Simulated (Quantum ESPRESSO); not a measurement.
**AlP: zone-centre phonons and dielectric response under several settings**

```
P Al
1.0
     0.00000    2.72550    2.72550
     2.72550    0.00000    2.72550
     2.72550    2.72550    0.00000
P Al
1 1
Cartesian
  4.0882 4.0882 4.0882
  0.0000 0.0000 0.0000
```

All runs used Quantum ESPRESSO 7.5; k mesh 6 × 6 × 6, shifted; relaxed cell; no spin polarisation; occupations smeared at first, fixed for the response.

```tsv
level	potentials	cutoff (eV)	volume (Å³/atom)	lowest optical mode without the field (cm⁻¹)	highest mode with the field (cm⁻¹)	ε∞ (mean)	ε0 (mean)	Born charge of atom 1 (e)
PBEsol	PseudoDojo 0.4.1 SR PBEsol standard	599	?	?	?	?	?	?
PBE	PseudoDojo 0.5 SR PBE stringent	599	20.87	428	483	8.13	10.3	-2.23
LDA	PseudoDojo 0.4.1 SR LDA stringent	653	19.97	441	494	8.32	10.5	-2.20
```

Q: What stands in the row left open?

A: Volume 20.45 Å³/atom; lowest optical mode without the field 436 cm⁻¹; highest mode with the field 489 cm⁻¹; ε∞ 8.31; ε0 10.5; Born charge of atom 1 -2.21 e.

Wall times: PBEsol phonon run, 64 s; PBE phonon run, 70 s; LDA phonon run, 76 s. They ran on one thread of Arm Neoverse V1. The times give a sense of scale, and aren't a controlled comparison. The hosts were shared, so the times are rough.
